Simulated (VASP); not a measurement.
# MgSe (Fm-3m) in VASP: notebook, part 2 of 2

VASP 6.6.1. The steps go on from the part before.

## (4) Band structure, PBE0

The input, POSCAR:

```
MgSe
1.0
    0.0000000000      2.7255000000      2.7255000000
    2.7255000000      0.0000000000      2.7255000000
    2.7255000000      2.7255000000      0.0000000000
Se Mg
1 1
Direct
    0.5000000000      0.5000000000      0.5000000000
    0.0000000000      0.0000000000      0.0000000000
```

The input, INCAR.step1:

```
ALGO     = Normal         # electronic algorithm
EDIFF    = 1E-5           # SCF threshold, eV
ENCUT    = 520            # plane-wave cutoff, eV
GGA      = PE             # functional
ISIF     = 2              # what is computed and relaxed
ISMEAR   = 0              # smearing method
KPAR     = 4            
LASPH    = True           # aspherical terms in the spheres
LCHARG   = False          # write CHGCAR
LREAL    = False          # projectors in reciprocal space
LWAVE    = True           # write WAVECAR
NBANDS   = 11             # bands
NELM     = 80             # most SCF steps
PREC     = Accurate       # precision mode
SIGMA    = 0.02           # smearing width, eV
```

The input, INCAR.step2:

```
AEXX     = 0.25           # exact-exchange fraction
ALGO     = Normal         # electronic algorithm
EDIFF    = 1E-6           # SCF threshold, eV
ENCUT    = 520            # plane-wave cutoff, eV
GGA      = PE             # functional
HFRCUT   = -1           
ISIF     = 2              # what is computed and relaxed
ISMEAR   = 0              # smearing method
ISTART   = 1            
KPAR     = 4            
LASPH    = True           # aspherical terms in the spheres
LCHARG   = False          # write CHGCAR
LHFCALC  = True           # exact exchange
LREAL    = False          # projectors in reciprocal space
LWAVE    = False          # write WAVECAR
NBANDS   = 11             # bands
NELM     = 80             # most SCF steps
PREC     = Accurate       # precision mode
PRECFOCK = Fast         
SIGMA    = 0.02           # smearing width, eV
```

The input, KPOINTS:

```
k-points
0
Gamma
  6 6 6
```

The input, KPOINTS_OPT:

```
path GXWKGLUWLK,UX
12
line-mode
reciprocal
 0.0000000000  0.0000000000  0.0000000000  G
 0.5000000000  0.0000000000  0.5000000000  X

 0.5000000000  0.0000000000  0.5000000000  X
 0.5000000000  0.2500000000  0.7500000000  W

 0.5000000000  0.2500000000  0.7500000000  W
 0.3750000000  0.3750000000  0.7500000000  K

 0.3750000000  0.3750000000  0.7500000000  K
 0.0000000000  0.0000000000  0.0000000000  G

 0.0000000000  0.0000000000  0.0000000000  G
 0.5000000000  0.5000000000  0.5000000000  L

 0.5000000000  0.5000000000  0.5000000000  L
 0.6250000000  0.2500000000  0.6250000000  U

 0.6250000000  0.2500000000  0.6250000000  U
 0.5000000000  0.2500000000  0.7500000000  W

 0.5000000000  0.2500000000  0.7500000000  W
 0.5000000000  0.5000000000  0.5000000000  L

 0.5000000000  0.5000000000  0.5000000000  L
 0.3750000000  0.3750000000  0.7500000000  K

 0.6250000000  0.2500000000  0.6250000000  U
 0.5000000000  0.0000000000  0.5000000000  X
```

Run with:

```console
$ cat potpaw_PBE.64/Se/POTCAR potpaw_PBE.64/Mg/POTCAR > POTCAR
$ cp INCAR.step1 INCAR
$ mpirun -np 4 vasp_std > vasp.out
$ cp INCAR.step2 INCAR
$ mpirun -np 4 vasp_std > vasp.out
```

Hardware: 4 MPI ranks of Intel Xeon 6975P-C (Granite Rapids), shared host.

The run converged. Its results:

| Property | Result |
| --- | --- |
| Free energy | -9.3020 eV |
| Pressure | 0.2 GPa |
| Band gap on the k mesh | 3.34 eV, indirect (least direct gap 4.25 eV) |
| Band gap along the path | 3.34 eV, indirect (least direct gap 4.25 eV) |

Levels at the corners of the path, in eV from the valence-band top:
```
point  band 1  band 2  band 3  band 4  band 5  band 6  band 7  band 8  band 9
    Γ  -14.24    0.00    0.00    0.00    4.25    9.16    9.16    9.16   11.90
    X  -12.61   -4.73   -1.97   -1.97    3.34    5.49   13.88   14.35   14.35
    X  -12.61   -4.73   -1.97   -1.97    3.34    5.49   13.88   14.35   14.35
    W  -12.57   -3.67   -3.67   -2.75    6.24    8.84    9.35    9.35   15.30
    W  -12.57   -3.67   -3.67   -2.75    6.24    8.84    9.35    9.35   15.30
    K  -12.62   -4.18   -3.65   -1.58    4.63    8.01   10.89   11.81   12.51
    K  -12.62   -4.18   -3.65   -1.58    4.63    8.01   10.89   11.81   12.51
    Γ  -14.24    0.00    0.00    0.00    4.25    9.16    9.16    9.16   11.90
    Γ  -14.24    0.00    0.00    0.00    4.25    9.16    9.16    9.16   11.90
    L  -12.98   -5.46   -0.64   -0.64    5.42    7.83    7.83   10.66   13.49
    L  -12.98   -5.46   -0.64   -0.64    5.42    7.83    7.83   10.66   13.49
    U  -12.62   -4.18   -3.65   -1.58    4.63    8.01   10.89   11.81   12.51
    U  -12.62   -4.18   -3.65   -1.58    4.63    8.01   10.89   11.81   12.51
    W  -12.57   -3.67   -3.67   -2.75    6.24    8.84    9.35    9.35   15.30
    W  -12.57   -3.67   -3.67   -2.75    6.24    8.84    9.35    9.35   15.30
    L  -12.98   -5.46   -0.64   -0.64    5.42    7.83    7.83   10.66   13.49
    L  -12.98   -5.46   -0.64   -0.64    5.42    7.83    7.83   10.66   13.49
    K  -12.62   -4.18   -3.65   -1.58    4.63    8.01   10.89   11.81   12.51
    U  -12.62   -4.18   -3.65   -1.58    4.63    8.01   10.89   11.81   12.51
    X  -12.61   -4.73   -1.97   -1.97    3.34    5.49   13.88   14.35   14.35
```

Caveat: the PAW data sets were made with another functional, which shifts forces and pressure a little.

## (5) Band structure, r2SCAN-EpsX

POSCAR is that of step 4.

INCAR.step1, as its differences from that of step 4:

```diff
@@ -1,3 +1,3 @@
 ALGO     = Normal         # electronic algorithm
-EDIFF    = 1E-5           # SCF threshold, eV
+EDIFF    = 1E-8           # SCF threshold, eV
 ENCUT    = 520            # plane-wave cutoff, eV
@@ -9,5 +9,5 @@
 LCHARG   = False          # write CHGCAR
+LEPSILON = True           # dielectric tensor by DFPT
 LREAL    = False          # projectors in reciprocal space
-LWAVE    = True           # write WAVECAR
-NBANDS   = 11             # bands
+LWAVE    = False          # write WAVECAR
 NELM     = 80             # most SCF steps
```

The input, KPOINTS.step1:

```
Automatic mesh
0
G
  8 8 8
  0 0 0
```

The input, INCAR.step2:

```
ALGO     = Normal         # electronic algorithm
EDIFF    = 1E-5           # SCF threshold, eV
ENCUT    = 520            # plane-wave cutoff, eV
GGA      = PE             # functional
ISIF     = 2              # what is computed and relaxed
ISMEAR   = 0              # smearing method
KPAR     = 4            
LASPH    = True           # aspherical terms in the spheres
LCHARG   = False          # write CHGCAR
LREAL    = False          # projectors in reciprocal space
LWAVE    = True           # write WAVECAR
NBANDS   = 11             # bands
NELM     = 80             # most SCF steps
PREC     = Accurate       # precision mode
SIGMA    = 0.02           # smearing width, eV
```

The input, KPOINTS.step2:

```
k-points
0
Gamma
  6 6 6
```

The input, INCAR.step3:

```
AEXX     = 0.1502         # exact-exchange fraction
ALGO     = Normal         # electronic algorithm
EDIFF    = 1E-6           # SCF threshold, eV
ENCUT    = 520            # plane-wave cutoff, eV
HFRCUT   = -1           
ISIF     = 2              # what is computed and relaxed
ISMEAR   = 0              # smearing method
ISTART   = 1            
KPAR     = 4            
LASPH    = True           # aspherical terms in the spheres
LCHARG   = False          # write CHGCAR
LHFCALC  = True           # exact exchange
LMIXTAU  = True         
LREAL    = False          # projectors in reciprocal space
LWAVE    = False          # write WAVECAR
METAGGA  = R2SCAN         # meta-GGA
NBANDS   = 11             # bands
NELM     = 80             # most SCF steps
PREC     = Accurate       # precision mode
PRECFOCK = Fast         
SIGMA    = 0.02           # smearing width, eV
```

The input, KPOINTS.step3:

```
k-points
0
Gamma
  6 6 6
```

KPOINTS_OPT is that of step 4.

Run with:

```console
$ cat potpaw_PBE.64/Se/POTCAR potpaw_PBE.64/Mg/POTCAR > POTCAR
$ cp INCAR.step1 INCAR
$ cp KPOINTS.step1 KPOINTS
$ mpirun -np 4 vasp_std > vasp.out
$ cp INCAR.step2 INCAR
$ cp KPOINTS.step2 KPOINTS
$ mpirun -np 4 vasp_std > vasp.out
$ cp INCAR.step3 INCAR
$ cp KPOINTS.step3 KPOINTS
$ mpirun -np 4 vasp_std > vasp.out
```

It converged, with:

```yaml
Free_energy: -20.4409 eV
Pressure: 0.0 GPa
Band_gap_on_the_k_mesh: 3.25 eV, indirect (least direct gap 4.28 eV)
Band_gap_along_the_path: 3.25 eV, indirect (least direct gap 4.28 eV)
```

Levels at the corners of the path, in eV from the valence-band top:
```
point  band 1  band 2  band 3  band 4  band 5  band 6  band 7  band 8  band 9
    Γ  -14.07    0.00    0.00    0.00    4.28    8.94    8.94    8.94   11.61
    X  -12.48   -4.58   -1.92   -1.92    3.25    5.33   13.88   14.34   14.34
    X  -12.48   -4.58   -1.92   -1.92    3.25    5.33   13.88   14.34   14.34
    W  -12.45   -3.55   -3.55   -2.64    6.06    8.68    9.18    9.18   15.31
    W  -12.45   -3.55   -3.55   -2.64    6.06    8.68    9.18    9.18   15.31
    K  -12.49   -4.05   -3.52   -1.54    4.50    7.82   10.69   11.69   12.46
    K  -12.49   -4.05   -3.52   -1.54    4.50    7.82   10.69   11.69   12.46
    Γ  -14.07    0.00    0.00    0.00    4.28    8.94    8.94    8.94   11.61
    Γ  -14.07    0.00    0.00    0.00    4.28    8.94    8.94    8.94   11.61
    L  -12.84   -5.27   -0.64   -0.64    5.32    7.62    7.62   10.66   13.51
    L  -12.84   -5.27   -0.64   -0.64    5.32    7.62    7.62   10.66   13.51
    U  -12.49   -4.05   -3.52   -1.54    4.50    7.82   10.69   11.69   12.46
    U  -12.49   -4.05   -3.52   -1.54    4.50    7.82   10.69   11.69   12.46
    W  -12.45   -3.55   -3.55   -2.64    6.06    8.68    9.18    9.18   15.31
    W  -12.45   -3.55   -3.55   -2.64    6.06    8.68    9.18    9.18   15.31
    L  -12.84   -5.27   -0.64   -0.64    5.32    7.62    7.62   10.66   13.51
    L  -12.84   -5.27   -0.64   -0.64    5.32    7.62    7.62   10.66   13.51
    K  -12.49   -4.05   -3.52   -1.54    4.50    7.82   10.69   11.69   12.46
    U  -12.49   -4.05   -3.52   -1.54    4.50    7.82   10.69   11.69   12.46
    X  -12.48   -4.58   -1.92   -1.92    3.25    5.33   13.88   14.34   14.34
```

Caveat: the PAW data sets were made with another functional, which shifts forces and pressure a little.

## (6) Summary

```csv
level,screening parameter,exchange at q = 0,share of exact exchange,gap on the mesh (eV),pressure (GPa)
HSE06,0.2 1/A,-,-,2.67,0.2
HSE03,-,-,-,2.46,0.4
PBE0,-,truncated,-,3.34,0.2
r2SCAN-EpsX,-,truncated,0.1502,3.25,0.0
```

Alike in all rows: task band structure; potentials or basis VASP PAW PBE potentials, release 64 (Se, Mg); no spin polarisation; cell as given; k mesh 6 × 6 × 6; cutoff (eV) 520; smearing gaussian 0.02 eV.

On the cell as given the gap runs from 2.46 eV (HSE03) to 3.34 eV (PBE0). The pressure there spans 0.0 GPa (r2SCAN-EpsX) to 0.4 GPa (HSE03); a positive pressure means that this level wants a larger cell, a negative one a smaller.

Caveats: the PAW data sets were made with another functional, which shifts forces and pressure a little.

Total energies depend on the potentials used, so only differences within one code and one set of settings carry meaning.
